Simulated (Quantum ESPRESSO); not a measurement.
# GaAs (P6_3mc) in Quantum ESPRESSO: band structure with PBE

Aim: the band structure of GaAs with PBE.

All numbers are computed with Quantum ESPRESSO 7.5; they aren't measurements. Logs are shortened: lines on timing, memory, paths and dates and some standing lists are left out, and cuts for length are marked.

## Step 1: The crystal as given

The structure is hexagonal, space group P6_3mc (No. 186). Conventional cell: a = 3.994 Å, b = 3.994 Å, c = 6.586 Å, α = 90.00°, β = 90.00°, γ = 120.00°. As (site symmetry 3m) has 4 Ga at 2.45 to 2.46 Å as nearest neighbours. Around Ga (site symmetry 3m) lie 4 As at 2.45 to 2.46 Å.

Measurements of this composition are mostly on another form, of space group No. 216.

## Step 2: Band structure, PBE

Input file pw.in:

```
&CONTROL
  calculation = 'scf'
  prefix = 'pwscf'
  outdir = './tmp'
  pseudo_dir = './pseudo'
  tprnfor = .true.
  tstress = .true.
  disk_io = 'low'
/
&SYSTEM
  ibrav = 0
  nat = 4
  ntyp = 2
  ecutwfc = 114
  nbnd = 57
  occupations = 'smearing'
  smearing = 'fd'
  degauss = 0.00367493
/
&ELECTRONS
  conv_thr = 8d-10
  electron_maxstep = 120
  mixing_beta = 0.5
/
ATOMIC_SPECIES
As    74.9216 As.upf
Ga    69.7230 Ga.upf
CELL_PARAMETERS bohr
   7.5467921916    0.0000000000    0.0000000000
  -3.7733960958    6.5357137549    0.0000000000
   0.0000000000    0.0000000000   12.4459425960
ATOMIC_POSITIONS bohr
As     3.7733960962    2.1785712514   10.8779517194
As    -0.0000000004    4.3571425035    4.6549804214
Ga     3.7733960962    2.1785712514    6.2227734075
Ga    -0.0000000004    4.3571425035   12.4457447055
K_POINTS automatic
8 8 4 0 0 0
```

Input file bands.in:

```
&CONTROL
  calculation = 'bands'
  prefix = 'pwscf'
  outdir = './tmp'
  pseudo_dir = './pseudo'
  disk_io = 'low'
  verbosity = 'high'
/
&SYSTEM
  ibrav = 0
  nat = 4
  ntyp = 2
  ecutwfc = 114
  nbnd = 57
  occupations = 'smearing'
  smearing = 'fd'
  degauss = 0.00367493
/
&ELECTRONS
  conv_thr = 1d-08
  electron_maxstep = 120
  mixing_beta = 0.5
  diago_full_acc = .true.
/
ATOMIC_SPECIES
As    74.9216 As.upf
Ga    69.7230 Ga.upf
CELL_PARAMETERS bohr
   7.5467921916    0.0000000000    0.0000000000
  -3.7733960958    6.5357137549    0.0000000000
   0.0000000000    0.0000000000   12.4459425960
ATOMIC_POSITIONS bohr
As     3.7733960962    2.1785712514   10.8779517194
As    -0.0000000004    4.3571425035    4.6549804214
Ga     3.7733960962    2.1785712514    6.2227734075
Ga    -0.0000000004    4.3571425035   12.4457447055
K_POINTS crystal
60
 0.0000000000  0.0000000000  0.0000000000 1
 0.0625000000  0.0000000000  0.0000000000 1
 0.1250000000  0.0000000000  0.0000000000 1
 0.1875000000  0.0000000000  0.0000000000 1
 0.2500000000  0.0000000000  0.0000000000 1
 0.3125000000  0.0000000000  0.0000000000 1
 0.3750000000  0.0000000000  0.0000000000 1
 0.4375000000  0.0000000000  0.0000000000 1
 0.5000000000  0.0000000000  0.0000000000 1
 0.4583333333  0.0833333333  0.0000000000 1
 0.4166666667  0.1666666667  0.0000000000 1
 0.3750000000  0.2500000000  0.0000000000 1
 0.3333333333  0.3333333333  0.0000000000 1
 0.2962962963  0.2962962963  0.0000000000 1
 0.2592592593  0.2592592593  0.0000000000 1
 0.2222222222  0.2222222222  0.0000000000 1
 0.1851851852  0.1851851852  0.0000000000 1
 0.1481481481  0.1481481481  0.0000000000 1
 0.1111111111  0.1111111111  0.0000000000 1
 0.0740740741  0.0740740741  0.0000000000 1
 0.0370370370  0.0370370370  0.0000000000 1
 0.0000000000  0.0000000000  0.0000000000 1
 0.0000000000  0.0000000000  0.1250000000 1
 0.0000000000  0.0000000000  0.2500000000 1
 0.0000000000  0.0000000000  0.3750000000 1
 0.0000000000  0.0000000000  0.5000000000 1
 0.0625000000  0.0000000000  0.5000000000 1
 0.1250000000  0.0000000000  0.5000000000 1
 0.1875000000  0.0000000000  0.5000000000 1
 0.2500000000  0.0000000000  0.5000000000 1
 0.3125000000  0.0000000000  0.5000000000 1
 0.3750000000  0.0000000000  0.5000000000 1
 0.4375000000  0.0000000000  0.5000000000 1
 0.5000000000  0.0000000000  0.5000000000 1
 0.4666666667  0.0666666667  0.5000000000 1
 0.4333333333  0.1333333333  0.5000000000 1
 0.4000000000  0.2000000000  0.5000000000 1
 0.3666666667  0.2666666667  0.5000000000 1
 0.3333333333  0.3333333333  0.5000000000 1
 0.3030303030  0.3030303030  0.5000000000 1
 0.2727272727  0.2727272727  0.5000000000 1
 0.2424242424  0.2424242424  0.5000000000 1
 0.2121212121  0.2121212121  0.5000000000 1
 0.1818181818  0.1818181818  0.5000000000 1
 0.1515151515  0.1515151515  0.5000000000 1
 0.1212121212  0.1212121212  0.5000000000 1
 0.0909090909  0.0909090909  0.5000000000 1
 0.0606060606  0.0606060606  0.5000000000 1
 0.0303030303  0.0303030303  0.5000000000 1
 0.0000000000  0.0000000000  0.5000000000 1
 0.5000000000  0.0000000000  0.5000000000 1
 0.5000000000  0.0000000000  0.3750000000 1
 0.5000000000  0.0000000000  0.2500000000 1
 0.5000000000  0.0000000000  0.1250000000 1
 0.5000000000  0.0000000000  0.0000000000 1
 0.3333333333  0.3333333333  0.0000000000 1
 0.3333333333  0.3333333333  0.1250000000 1
 0.3333333333  0.3333333333  0.2500000000 1
 0.3333333333  0.3333333333  0.3750000000 1
 0.3333333333  0.3333333333  0.5000000000 1
```

Potentials or basis: PseudoDojo 0.5 SR PBE stringent.

Started as:

```sh
$ OMP_NUM_THREADS=1 pw.x -in pw.in > pw.out
$ OMP_NUM_THREADS=1 pw.x -in bands.in > bands.out
```

pw.out:

```text
This program is part of the open-source Quantum ESPRESSO suite
     for quantum simulation of materials; please cite
[... 9 lines left out ...]
     --------------------
     sticks:   dense  smooth     PW     G-vecs:    dense   smooth      PW
     Sum        1789    1789    499               101041   101041   14775

     Using Slab Decomposition

     bravais-lattice index     =            0
     lattice parameter (alat)  =       7.5468  a.u.
     unit-cell volume          =     613.8796 (a.u.)^3
     number of atoms/cell      =            4
     number of atomic types    =            2
     number of electrons       =        88.00
     number of Kohn-Sham states=           57
     kinetic-energy cutoff     =     114.0000  Ry
     charge density cutoff     =     456.0000  Ry
     scf convergence threshold =      8.0E-10
     mixing beta               =       0.5000
     number of iterations used =            8  plain     mixing
     Exchange-correlation= PBE
                           (   1   4   3   4   0   0   0)

     celldm(1)=   7.546792  celldm(2)=   0.000000  celldm(3)=   0.000000
     celldm(4)=   0.000000  celldm(5)=   0.000000  celldm(6)=   0.000000

     crystal axes: (cart. coord. in units of alat)
               a(1) = (   1.000000   0.000000   0.000000 )
               a(2) = (  -0.500000   0.866025   0.000000 )
               a(3) = (   0.000000   0.000000   1.649170 )

     reciprocal axes: (cart. coord. in units 2 pi/alat)
               b(1) = (  1.000000  0.577350 -0.000000 )
               b(2) = (  0.000000  1.154701  0.000000 )
               b(3) = (  0.000000 -0.000000  0.606366 )

     PseudoPot. # 1 for As read from file:
     As.upf
     Pseudo is Norm-conserving + core correction, Zval = 23.0
     Generated using ONCVPSP code by D. R. Hamann
     Using radial grid of 1358 points,  6 beta functions with:
                l(1) =   0
                l(2) =   0
                l(3) =   1
                l(4) =   1
                l(5) =   2
                l(6) =   2

     PseudoPot. # 2 for Ga read from file:
     Ga.upf
     Pseudo is Norm-conserving + core correction, Zval = 21.0
     Generated using ONCVPSP code by D. R. Hamann
     Using radial grid of 1902 points,  6 beta functions with:
                l(1) =   0
                l(2) =   0
                l(3) =   1
                l(4) =   1
                l(5) =   2
                l(6) =   2

     atomic species   valence    mass     pseudopotential
[... 65 lines left out ...]
     ethr =  1.13E-04,  avg # of iterations =  3.7

     total energy              =   -2214.41847411 Ry
     estimated scf accuracy    <       0.09902967 Ry
[... 57 lines left out ...]
     iteration # 10     ecut=   114.00 Ry     beta= 0.50
     Davidson diagonalization with overlap
     ethr =  9.41E-13,  avg # of iterations =  2.0

     End of self-consistent calculation

          k = 0.0000 0.0000 0.0000 ( 12601 PWs)   bands (ev):

  -175.0400-175.0400-133.9322-133.9322-118.4241-118.4241-118.4194-118.4194
  -118.4194-118.4194 -84.6633 -84.6633 -84.6619 -84.6619 -84.6619 -84.6619
   -25.4328 -25.4326 -25.4294 -25.4294 -25.4289 -25.4289 -25.4211 -25.4211
   -25.4206 -25.4206  -5.1380  -5.0599  -5.0569  -5.0569  -5.0445  -5.0445
    -4.9906  -4.9906  -4.9784  -4.9784  -2.9692  -1.2433   3.1139   8.5693
     8.5693   9.6306   9.8136   9.8136  10.2875  10.5267  13.3077  13.3077
    13.6724  15.2094  15.2094  17.0989  17.8627  17.8627  18.9683  19.0016
    20.0052
[... 113 lines left out ...]
  -175.0400-175.0400-133.9322-133.9322-118.4241-118.4241-118.4194-118.4194
  -118.4194-118.4194 -84.6633 -84.6633 -84.6619 -84.6619 -84.6619 -84.6619
   -25.4322 -25.4322 -25.4293 -25.4293 -25.4287 -25.4287 -25.4210 -25.4210
   -25.4201 -25.4201  -5.1458  -5.1458  -5.0339  -5.0339  -5.0299  -5.0299
    -4.9924  -4.9924  -4.9793  -4.9793  -1.1862  -1.1862   3.6281   3.6281
     7.4676   7.4676   7.8765   7.8765  11.3335  11.3335  13.1270  13.1270
    16.4925  16.4925  17.6690  17.6690  19.0937  19.0937  20.4246  20.4246
    22.3905

          k = 0.0000-0.5774 0.0000 ( 12646 PWs)   bands (ev):

  -175.0400-175.0400-133.9322-133.9322-118.4241-118.4241-118.4194-118.4194
  -118.4194-118.4194 -84.6633 -84.6633 -84.6619 -84.6619 -84.6619 -84.6619
   -25.4322 -25.4320 -25.4297 -25.4292 -25.4290 -25.4282 -25.4211 -25.4208
   -25.4202 -25.4197  -5.1679  -5.1415  -5.0402  -5.0396  -5.0165  -5.0135
    -5.0025  -4.9923  -4.9811  -4.9717  -1.2684  -0.4883   2.9574   3.9757
     5.7082   7.0994   7.4007   8.5937  11.1450  12.1105  13.6083  14.3778
    15.3604  15.8650  17.8135  18.7036  19.8819  20.4561  20.5330  21.4576
    21.8725

          k = 0.0000-0.5774 0.1516 ( 12632 PWs)   bands (ev):

  -175.0400-175.0400-133.9322-133.9322-118.4241-118.4241-118.4194-118.4194
  -118.4194-118.4194 -84.6633 -84.6633 -84.6619 -84.6619 -84.6619 -84.6619
   -25.4322 -25.4321 -25.4296 -25.4292 -25.4289 -25.4284 -25.4211 -25.4209
   -25.4202 -25.4198  -5.1632  -5.1444  -5.0387  -5.0358  -5.0211  -5.0193
    -4.9989  -4.9903  -4.9802  -4.9737  -1.1612  -0.6044   2.9036   3.6126
     6.3484   7.2663   7.8610   8.2972  11.1518  11.2846  13.4717  13.9598
    15.0298  15.9112  18.6345  19.3579  20.3306  20.6145  20.7551  21.2900
    21.6478

          k = 0.0000-0.5774-0.3032 ( 12632 PWs)   bands (ev):

  -175.0400-175.0400-133.9322-133.9322-118.4241-118.4241-118.4194-118.4194
  -118.4194-118.4194 -84.6633 -84.6633 -84.6619 -84.6619 -84.6619 -84.6619
   -25.4322 -25.4322 -25.4293 -25.4293 -25.4286 -25.4286 -25.4210 -25.4210
   -25.4200 -25.4200  -5.1529  -5.1529  -5.0325  -5.0325  -5.0271  -5.0271
    -4.9923  -4.9923  -4.9775  -4.9775  -0.8887  -0.8887   3.0892   3.0892
     7.6077   7.6077   7.7231   7.7231  11.1039  11.1039  12.7409  12.7409
    16.6387  16.6387  17.8837  17.8837  20.6709  20.6709  22.1552  22.1552
    22.3991
[... 157 lines left out ...]
  -175.0400-175.0400-133.9322-133.9322-118.4241-118.4241-118.4194-118.4194
  -118.4194-118.4194 -84.6633 -84.6633 -84.6619 -84.6619 -84.6619 -84.6619
   -25.4320 -25.4320 -25.4291 -25.4291 -25.4288 -25.4288 -25.4206 -25.4206
   -25.4203 -25.4203  -5.1518  -5.1518  -5.0298  -5.0298  -5.0282  -5.0282
    -4.9898  -4.9898  -4.9839  -4.9839  -0.6904  -0.6904   3.1112   3.1112
     6.1394   6.1394   8.0275   8.0275  11.8514  11.8514  14.6068  14.6068
    15.3106  15.3106  17.5714  17.5714  18.6234  18.6234  21.7852  21.7852
    23.2856

     the Fermi energy is    10.0696 ev

!    total energy              =   -2214.43185839 Ry
     estimated scf accuracy    <          9.5E-12 Ry
     smearing contrib. (-TS)   =      -0.00000433 Ry
     internal energy E=F+TS    =   -2214.43185406 Ry

     The total energy is F=E-TS. E is the sum of the following terms:
     one-electron contribution =   -1986.98897526 Ry
     hartree contribution      =     960.67761959 Ry
     xc contribution           =    -214.08507700 Ry
     ewald contribution        =    -974.03542139 Ry

     convergence has been achieved in  10 iterations

     Forces acting on atoms (cartesian axes, Ry/au):

     atom    1 type  1   force =     0.00000000   -0.00000000   -0.00054443
     atom    2 type  1   force =     0.00000000    0.00000000   -0.00054443
     atom    3 type  2   force =     0.00000000    0.00000000    0.00054443
     atom    4 type  2   force =     0.00000000    0.00000000    0.00054443

     Total force =     0.001089     Total SCF correction =     0.000002

     Computing stress (Cartesian axis) and pressure

          total   stress  (Ry/bohr**3)                   (kbar)     P=       27.25
   0.00018794   0.00000000   0.00000000           27.65        0.00        0.00
   0.00000000   0.00018794   0.00000000            0.00       27.65        0.00
   0.00000000   0.00000000   0.00017988            0.00        0.00       26.46

=------------------------------------------------------------------------------=
   JOB DONE.
=------------------------------------------------------------------------------=
```

It took 7.7 min on 1 thread of AMD EPYC 7B13 (Zen 3), shared host; peak memory 0.76 GiB.

Results:

```yaml
Free_energy: -30128.8803 eV
Pressure: 2.7 GPa
Largest_force: 0.014 eV/Å
Band_gap_on_the_k_mesh: 0.47 eV, direct
Band_gap_along_the_path: 0.47 eV, direct
```

Forces on the atoms (eV/Å):
```
As   0.000  0.000 -0.014
As   0.000  0.000 -0.014
Ga   0.000  0.000  0.014
Ga   0.000  0.000  0.014
```

Levels at the corners of the path, in eV from the valence-band top:
| point | band 41 | band 42 | band 43 | band 44 | band 45 | band 46 | band 47 | band 48 |
| --- | --- | --- | --- | --- | --- | --- | --- | --- |
| Γ | -1.24 | -0.18 | 0.00 | 0.00 | 0.47 | 0.71 | 3.49 | 3.49 |
| M | -4.11 | -2.71 | -2.41 | -1.22 | 1.33 | 2.30 | 3.79 | 4.56 |
| K | -4.52 | -3.06 | -3.06 | -2.82 | 2.23 | 4.71 | 4.71 | 6.31 |
| Γ | -1.24 | -0.18 | 0.00 | 0.00 | 0.47 | 0.71 | 3.49 | 3.49 |
| A | -0.71 | -0.71 | -0.71 | -0.71 | 1.44 | 1.44 | 4.31 | 4.31 |
| L | -2.21 | -2.21 | -2.09 | -2.09 | 1.29 | 1.29 | 2.93 | 2.93 |
| H | -3.84 | -3.84 | -1.75 | -1.75 | 2.05 | 2.05 | 4.74 | 4.74 |
| A | -0.71 | -0.71 | -0.71 | -0.71 | 1.44 | 1.44 | 4.31 | 4.31 |
| L | -2.21 | -2.21 | -2.09 | -2.09 | 1.29 | 1.29 | 2.93 | 2.93 |
| M | -4.11 | -2.71 | -2.41 | -1.22 | 1.33 | 2.30 | 3.79 | 4.56 |
| K | -4.52 | -3.06 | -3.06 | -2.82 | 2.23 | 4.71 | 4.71 | 6.31 |
| H | -3.84 | -3.84 | -1.75 | -1.75 | 2.05 | 2.05 | 4.74 | 4.74 |
